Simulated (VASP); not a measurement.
# CdI2 (P-3m1) in VASP: a series of runs, part 2 of 2

VASP 6.6.1.

### Step 3. Single point, PBE

Input file INCAR:

```
SYSTEM = CdI2
ALGO = Normal
EDIFF = 1E-6
ENCUT = 520
GGA = PE
ISIF = 2
ISMEAR = 0
LASPH = .True.
LCHARG = .False.
LREAL = .False.
LWAVE = .False.
NBANDS = 20
NELM = 60
PREC = Accurate
SIGMA = 0.05
```

Input file KPOINTS:

```
k-points
0
Gamma
  7 7 4
  0 0 0
```

Input file POSCAR:

```
CdI2
1.0
    4.2440000000      0.0000000000      0.0000000000
   -2.1220000000      3.6754118137      0.0000000000
    0.0000000000      0.0000000000      6.8590000000
I Cd
2 1
Direct
    0.6666666667      0.3333333333      0.7508000000
    0.3333333333      0.6666666667      0.2492000000
    0.0000000000      0.0000000000      0.0000000000
```

Potentials or basis: VASP PAW PBE potentials, release 54 (I, Cd).

Started as:

```
$ cat potpaw_PBE.54/I/POTCAR potpaw_PBE.54/Cd/POTCAR > POTCAR
$ mpirun -np 1 vasp_std > vasp.out
```

OUTCAR:

```text
SYSTEM = CdI2
   EDIFF = 1E-6
   ENCUT = 520
   GGA = PE
   ISIF = 2
   ISMEAR = 0
   LASPH = .True.
   LREAL = .False.
   NELM = 60
   PREC = Accurate

 ion  position               nearest neighbor table
   1  0.667  0.333  0.751-   3 2.99   3 2.99   3 2.99
   2  0.333  0.667  0.249-   3 2.99   3 2.99   3 2.99
   3  0.000  0.000  0.000-   1 2.99   2 2.99   1 2.99   2 2.99   1 2.99   2 2.99

  LATTYP: Found a hexagonal cell.
 ALAT       =     4.2440000000
 C/A-ratio  =     1.6161639962

  Lattice vectors:

 A1 = (   4.2440000000,   0.0000000000,   0.0000000000)
 A2 = (  -2.1220000000,   3.6754118137,   0.0000000000)
 A3 = (   0.0000000000,   0.0000000000,   6.8590000000)

Analysis of symmetry for initial positions (statically):
=====================================================================
 Subroutine PRICEL returns:
 Original cell was already a primitive cell.

 Routine SETGRP: Setting up the symmetry group for a
 hexagonal supercell.

 Subroutine GETGRP returns: Found 12 space group operations
 (whereof 12 operations were pure point group operations)
 out of a pool of 24 trial point group operations.

The static configuration has the point symmetry D_3d.

Analysis of symmetry for dynamics (positions and initial velocities):
=====================================================================
 Subroutine PRICEL returns:
 Original cell was already a primitive cell.

 Routine SETGRP: Setting up the symmetry group for a
 hexagonal supercell.

 Subroutine GETGRP returns: Found 12 space group operations
 (whereof 12 operations were pure point group operations)
 out of a pool of 24 trial point group operations.

The dynamic configuration has the point symmetry D_3d.

 Subroutine INISYM returns: Found 12 space group operations
 (whereof 12 operations are pure point group operations),
 and found     1 'primitive' translations

----------------------------------------------------------------------------------------

                                     Primitive cell

  volume of cell :     106.9898

  direct lattice vectors                    reciprocal lattice vectors
     4.244000000  0.000000000  0.000000000     0.235626767  0.136039177  0.000000000
    -2.122000000  3.675411814  0.000000000     0.000000000  0.272078355  0.000000000
     0.000000000  0.000000000  6.859000000     0.000000000  0.000000000  0.145793847

  length of vectors
     4.244000000  4.244000000  6.859000000     0.272078355  0.272078355  0.145793847

  position of ions in fractional coordinates (direct lattice)
     0.666666667  0.333333333  0.750800000
     0.333333333  0.666666667  0.249200000
     0.000000000  0.000000000  0.000000000

  ion indices of the primitive-cell ions
   primitive index   ion index
                 1           1
                 2           2
                 3           3

----------------------------------------------------------------------------------------

 KPOINTS: k-points

Automatic generation of k-mesh.
 Grid dimensions read from file:
 generate k-points for:    7    7    4

 Generating k-lattice:

  Cartesian coordinates                     Fractional coordinates (reciprocal lattice)
     0.033660967  0.019434168  0.000000000     0.142857143  0.000000000  0.000000000
     0.000000000  0.038868336  0.000000000     0.000000000  0.142857143  0.000000000
     0.000000000  0.000000000  0.036448462     0.000000000  0.000000000  0.250000000

  Length of vectors
     0.038868336  0.038868336  0.036448462

  Shift w.r.t. Gamma in fractional coordinates (k-lattice)
     0.000000000  0.000000000  0.000000000

 Subroutine IBZKPT returns following result:
 ===========================================

 Found     28 irreducible k-points:

 Following reciprocal coordinates:
            Coordinates               Weight
  0.000000  0.000000  0.000000      1.000000
  0.142857  0.000000  0.000000      6.000000
  0.285714  0.000000  0.000000      6.000000
  0.428571  0.000000  0.000000      6.000000
  0.142857  0.142857  0.000000      6.000000
  0.285714  0.142857  0.000000     12.000000
[... 20 lines left out ...]
  0.428571  0.142857  0.500000      6.000000
  0.285714  0.285714  0.500000      6.000000
   k-points           NKPTS =     28   k-points in BZ     NKDIM =     28   number of bands    NBANDS=     20
   number of dos      NEDOS =    301   number of ions     NIONS =      3
   total plane-waves  NPLWV =  55296
   dimension x,y,z NGX =    32 NGY =   32 NGZ =   54
   dimension x,y,z NGXF=    64 NGYF=   64 NGZF=  108
   ions per type =               2   1
   NGX,Y,Z   is equivalent  to a cutoff of  12.54, 12.54, 13.09 a.u.
   NGXF,Y,Z  is equivalent  to a cutoff of  25.07, 25.07, 26.18 a.u.
 SYSTEM =  CdI2
   PREC   = accura    normal or accurate (medium, high low for compatibility)
   ISTART =      0    job   : 0-new  1-cont  2-samecut
   ICHARG =      2    charge: 1-file 2-atom 10-const
   ISPIN  =      1    spin polarized calculation?
   LNONCOLLINEAR =      F non collinear calculations
   LSORBIT =      F    spin-orbit coupling
   LASPH  =      T    aspherical Exc in radial PAW
   ENCUT  =  520.0 eV  38.22 Ry    6.18 a.u.   7.89  7.89 12.75*2*pi/ulx,y,z
   NELM   =     60;   NELMIN=  2; NELMDL= -5     # of ELM steps
   EDIFF  = 0.1E-05   stopping-criterion for ELM
   LREAL  =      F    real-space projection
   EDIFFG = 0.1E-04   stopping-criterion for IOM
   NSW    =      0    number of steps for IOM
   IBRION =     -1    ionic relax: 0-MD 1-quasi-New 2-CG
   NFREE  =      0    steps in history (QN), initial steepest desc. (CG)
   ISIF   =      2    stress and relaxation
   ISYM   =      2    0-nonsym 1-usesym 2-fastsym
   POTIM  = 0.5000    time-step for ionic-motion
   TEBEG  =    0.0;   TEEND  =   0.0 temperature during run
   PSTRESS=    0.0 pullay stress
   NELECT =      26.0000    total number of electrons
   NUPDOWN=      -1.0000    fix difference up-down
   EMIN   =  10.00;   EMAX   =-10.00  energy-range for DOS
   EFERMI =   0.00;   METHOD = LEGACY
   ISMEAR =     0;   SIGMA  =   0.05  broadening in eV -4-tet -1-fermi 0-gaus
   EFERMI_NEDOS =   21; number of points for ismear=-14 and -15
   IALGO  =     38    algorithm
   IMIX   =      4    mixing-type and parameters
     AMIX     =   0.40;   BMIX     =  1.00
     AMIX_MAG =   1.60;   BMIX_MAG =  1.00
  volume/ion in A,a.u.               =      35.66       240.67
  Fermi-wavevector in a.u.,A,eV,Ry     =   1.021610  1.930563 14.200229  1.043687
  Thomas-Fermi vector in A             =   2.155244
   LORBIT       =      0    0 simple, 1 ext, 2 COOP (PROOUT), +10 PAW based schemes
   GGA     = PE    functional components
   LHFCALC =     F    Hartree Fock is set to
   AEXX    =    0.0000 exact exchange contribution
   IVDW    =     0    specifies the selected vdW correction
   LEPSILON=     F    determine dielectric tensor
   LRPA    =     F    only Hartree local field effects (RPA)
 non-spin polarized calculation
 Gauss-broadening in eV      SIGMA  =   0.05
  energy-cutoff  :      520.00
  volume of cell :      106.99
 maximum number of plane-waves:      2900
   NGX = 15   NGY = 15   NGZ = 25

 number of electron      25.9999995 magnetization

 Free energy of the ion-electron system (eV)
  ---------------------------------------------------
  ext. energy  EPLUGINS =         0.00000000
  ---------------------------------------------------
  free energy    TOTEN  =        -5.48574306 eV

  energy without entropy =       -5.48574306  energy(sigma->0) =       -5.48574306

 E-fermi :   2.2955     XC(G=0):  -8.5705

 val. band max:        2.0252353656   @ k =   0.1429   0.0000   0.2500
 cond. band min:       4.4369462835   @ k =   0.0000   0.4286   0.2500
 fundamental gap:      2.4117109179
 Fermi energy:         2.2955367487

 k-point     1 :       0.0000    0.0000    0.0000
  band No.  band energies     occupation
      1     -10.1047      2.00000
      2      -9.3918      2.00000
      3      -5.5730      2.00000
      4      -5.5730      2.00000
      5      -5.4552      2.00000
      6      -5.3717      2.00000
[... 12 lines left out ...]
     19      11.1198      0.00000
     20      11.1813      0.00000
[... 599 lines left out ...]
 k-point    28 :       0.2857    0.2857    0.5000
  band No.  band energies     occupation
      1      -9.3890      2.00000
      2      -9.3756      2.00000
      3      -5.4364      2.00000
      4      -5.4110      2.00000
      5      -5.3601      2.00000
      6      -5.3240      2.00000
[... 12 lines left out ...]
     19      10.6667      0.00000
     20      10.6988      0.00000

------------------------ aborting loop because EDIFF is reached ----------------------------------------

  FORCE on cell =-STRESS in cart. coord.  units (eV):
  Direction    XX          YY          ZZ          XY          YZ          ZX
  --------------------------------------------------------------------------------------
  -------------------------------------------------------------------------------------
  Total        1.3235302      1.3235302      1.3292496      0.0000000     -0.0000000      0.0000000
  in kB       19.8199364     19.8199364     19.9055848      0.0000000     -0.0000000      0.0000000
  external PRESSURE =      19.8484859 kB  Pullay stress =       0.0000000 kB

 VOLUME and BASIS-vectors are now :
 -----------------------------------------------------------------------------
  energy-cutoff  :      520.00
  volume of cell :      106.99
      direct lattice vectors                 reciprocal lattice vectors
     4.244000000  0.000000000  0.000000000     0.235626767  0.136039177  0.000000000
    -2.122000000  3.675411814  0.000000000     0.000000000  0.272078355  0.000000000
     0.000000000  0.000000000  6.859000000     0.000000000  0.000000000  0.145793847

 POSITION                                       TOTAL-FORCE (eV/Angst)
 -----------------------------------------------------------------------------------
      2.12200      1.22514      5.14974        -0.000000     -0.000000     -0.143694
     -0.00000      2.45027      1.70926         0.000000      0.000000      0.143694
      0.00000      0.00000      0.00000        -0.000000      0.000000      0.000000
 -----------------------------------------------------------------------------------
    total drift:                                0.000000     -0.000000      0.000000

  FREE ENERGIE OF THE ION-ELECTRON SYSTEM (eV)
  ---------------------------------------------------
  free  energy   TOTEN  =        -5.4857430586 eV

  energy  without entropy=       -5.4857430586  energy(sigma->0) =       -5.48574306
```

It took 72 s on 1 thread of Intel Xeon Platinum 8375C at 2.90GHz (Ice Lake), shared host; peak memory 0.25 GiB.

Results:

```yaml
Free_energy: -5.4857 eV
Pressure: 2.0 GPa
Largest_force: 0.144 eV/Å
Band_gap_on_the_k_mesh: 2.41 eV, indirect (least direct gap 2.61 eV)
```

Forces in eV/Å, atoms in the order of the input:
```
I    0.000  0.000 -0.144
I    0.000  0.000  0.144
Cd   0.000  0.000  0.000
```

Caveat: spin-orbit coupling is left out, which moves the levels of the heavy elements; an odd mesh through Γ misses points on the zone boundary, where band edges often lie; this functional lacks dispersion, which binds the layers, so the pressure and a relaxed spacing across them are unreliable.

### Step 4. For comparison

An earlier run on the cell as given: functional PBE; potentials or basis VASP PAW PBE potentials, release 64 (I, Cd); cutoff 520 eV; k mesh 7 × 7 × 4; occupations fermi-dirac, width 0.05 eV; no spin polarisation.

- Pressure: 2.0 GPa
- Largest force: 0.144 eV/Å
- Band gap on the k mesh: 2.41 eV, indirect (least direct gap 2.61 eV)

### Step 5. Summary

| level | potentials or basis | spin | k mesh | smearing | gap on the mesh (eV) | pressure (GPa) | largest force (eV/Å) |
| --- | --- | --- | --- | --- | --- | --- | --- |
| SCAN+MBD | VASP PAW PBE potentials, release 64 (I, Cd) | SOC, no magnetisation | 5 × 5 × 3 | gaussian 0.01 eV | - | 0.7 | 0.06 |
| PBE | VASP PAW PBE potentials, release 54 (I, Cd) | off | 7 × 7 × 4 | gaussian 0.05 eV | 2.41 | 2.0 | 0.14 |
| PBE | VASP PAW PBE potentials, release 64 (I, Cd) | off | 7 × 7 × 4 | fermi-dirac 0.05 eV | 2.41 | 2.0 | 0.14 |

Alike in all rows: task single point; cell as given; cutoff (eV) 520.

Caveats: spin-orbit coupling is left out, which moves the levels of the heavy elements (some runs); an odd mesh through Γ misses points on the zone boundary, where band edges often lie (some runs); this functional lacks dispersion, which binds the layers, so the pressure and a relaxed spacing across them are unreliable (some runs); the PAW data sets were made with another functional, which shifts forces and pressure a little (some runs).

Total energies depend on the potentials used, so only differences within one code and one set of settings carry meaning.
